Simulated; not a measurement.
# LaMg: convergence with k mesh

Input of the first run (k mesh 2 × 2 × 2); the others differ in this setting and in those tied to it:

input.yaml

```yaml
crystal:
  lattice:
    - [3.965, 0.0, 0.0]
    - [0.0, 3.965, 0.0]
    - [0.0, 0.0, 3.965]
  atoms:
    - { symbol: La, position: [0.509841, 0.48772, 0.512811] }
    - { symbol: Mg, position: [0.002114, 0.000951, 0.014794] }
hamiltonian:
  xc: pbe
  pseudopotentials: { kind: paw }
kpoints:
  mp_grid: { grid: [2, 2, 2] }
scf:
  occupations: { method: fermi_dirac, width: 0.05 }
output:
  forces: true
  stress: true
  eigenvalues: true
```

Potentials or basis: built-in PAW.

Run with:

```bash
$ dft run input.yaml --threads 2 --pin off --max-ram 5632MiB --backend cpu --events-out ev --progress --plain --runs-dir out
```

The cell isn't the ideal one: atoms moved at random, drawn with an rms of 0.05 Å.

Hardware: 2 threads of Arm Neoverse V1 (shared host).

Q: The values tried are 2 × 2 × 2, 3 × 3 × 3, 4 × 4 × 4, 5 × 5 × 5, 6 × 6 × 6, 8 × 8 × 8, 9 × 9 × 9, 11 × 11 × 11, loosest first. From which on does the pressure stay within 0.1 GPa of the tightest run that finished?

A: From 8 × 8 × 8 on.

```csv
k mesh,"energy less the tightest run, at zero smearing (meV/atom)",pressure (GPa),largest force (eV/Å),SCF cycles,CPU time (s),peak memory (GiB)
2 × 2 × 2,-86.45,-1.62,0.083,7,0.97,0.29
3 × 3 × 3,-125.17,-2.06,0.171,6,1.6,0.3
4 × 4 × 4,-11.27,-0.61,0.175,6,3.2,0.34
5 × 5 × 5,1.40,-0.02,0.183,6,5.8,0.37
6 × 6 × 6,10.98,0.35,0.179,6,9.8,0.41
8 × 8 × 8,9.66,0.15,0.175,6,23,0.54
9 × 9 × 9,5.00,0.10,0.175,6,32,0.63
11 × 11 × 11,0.00,0.05,0.177,6,59,0.89
```

Against the tightest run, the largest force stays within 0.005 eV/Å from 6 × 6 × 6 on. Not settled before the last step: the energy (to 1 meV/atom). Meshes of other sizes hit other points, so gaps and Fermi surfaces needn't settle smoothly. The tightest run that finished is the yardstick and may itself not be fully converged.

Spin-orbit coupling is left out, which matters for the levels of La.
